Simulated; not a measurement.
Crystal: SbPd.

```xyz
4
Lattice="4.0753 0.0000 0.0000 -2.0377 3.5293 0.0000 0.0000 0.0000 5.5910" Properties=species:S:1:pos:R:3 pbc="T T T"
Sb    2.0377    1.1764    4.1932
Sb    0.0000    2.3529    1.3978
Pd    0.0000    0.0000    2.7955
Pd    0.0000    0.0000    0.0000
```

Base run:

| Quantity | Value |
| --- | --- |
| Program | unnamed code |
| Functional | PBEsol |
| Potentials or basis | all-electron LAPW, scalar-relativistic |
| Cutoff | 250 eV |
| Density cutoff | 999 eV |
| Basis error allowed | 0.002 eV/atom |
| k mesh | 8 × 8 × 5 |
| Occupations | fermi-dirac, width 0.05 eV |
| Spin | no spin polarisation |

Its results: pressure 0.5 GPa.

Question: The run is repeated on the same cell with these changes: functional from PBEsol to r2SCAN. What comes out?

Answer: Pressure 3.2 GPa.

Not every run made on this cell is shown here.

Timing: of two timed runs behind this (inputs of 4 atoms), the shorter took 22 s of wall time and the longer 26 s, on 2 threads of AMD EPYC 7R13 (Zen 3). The hosts were shared with other jobs. The program was a development build.
